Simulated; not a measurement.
## Ba₂ZnSb₂: levels and charges under dearer methods

A database entry relaxed whole under r2SCAN at zero pressure (Ibam, No. 72):

```
Ba Zn Sb
1.0
    -3.62332    7.12540    3.50633
     3.62332   -7.12540    3.50633
     3.62332    7.12540   -3.50633
Ba Zn Sb
4 2 4
Cartesian
  2.1401 5.1795 0.0000
  1.4832 1.9459 3.5063
  -2.1401 5.1795 3.5063
  5.7635 1.9459 0.0000
  3.6233 0.0000 1.7532
  0.0000 7.1254 1.7532
  2.1385 1.5666 0.0000
  1.4848 5.5588 3.5063
  1.4848 8.6920 0.0000
  2.1385 -1.5666 3.5063
```

Its volume is 36.21 Å³ an atom, +2.4 % against the entry's 35.37, a measured cell (2010, 200 K).

Single points on this cell with plane-wave PAW DFT (r2SCAN 500 eV, hybrids 420 eV; fermi-dirac occupations of width 0.020 eV; no moments): r2SCAN on a 6×6×6 Γ-centred mesh; r2SCAN with spin-orbit coupling on a 4×4×4 Γ-centred mesh; HSE06 on a 4×4×4 Γ-centred mesh; PBE0 on a 4×4×4 Γ-centred mesh.

**Question.** How do gap, pressure and charges move from level to level?

**Answer.** The runs give:

```csv
level,"gap (eV), or kind",pressure (GPa),Bader charge of Ba (e),Bader charge of Zn (e),Bader charge of Sb (e)
r2SCAN,0.61,0.0,+1.32,+0.17,-1.40
r2SCAN with spin-orbit coupling,0.41,0.0,+1.32,+0.17,-1.40
HSE06,0.82,0.0,+1.31,+0.23,-1.43
PBE0,1.40,-0.1,+1.32,+0.24,-1.43
```

Under r2SCAN the gap is 0.61 eV, over mesh and band path. HSE06 moves it by +0.21 eV and PBE0 by +0.79 eV; PBE0 keeps its exact exchange at long range, which widens the gap over HSE06's by 0.58 eV on their common mesh. Spin-orbit coupling moves the r2SCAN gap by -0.20 eV, which the hybrid values lack.

Caveats: the relaxation kept the start's symmetry; HSE06 is read on its mesh and at the zone's corners, PBE0 on its mesh alone; hybrid pressures are good to a few tenths of a GPa; pressure is positive in compression.

Cost: 5 timed runs behind this (inputs of 10 atoms) needed 28 s to 7.4 min of wall time each (median 3.4 min), on 4 threads of AMD EPYC 9R45 (Zen 5). Launch command: `dft run input.yaml --threads 4 --pin off --max-ram 10240MiB --backend cpu --events-out ev --progress --plain --runs-dir out`. The hosts were shared, so the times are rough. The program was a development build.
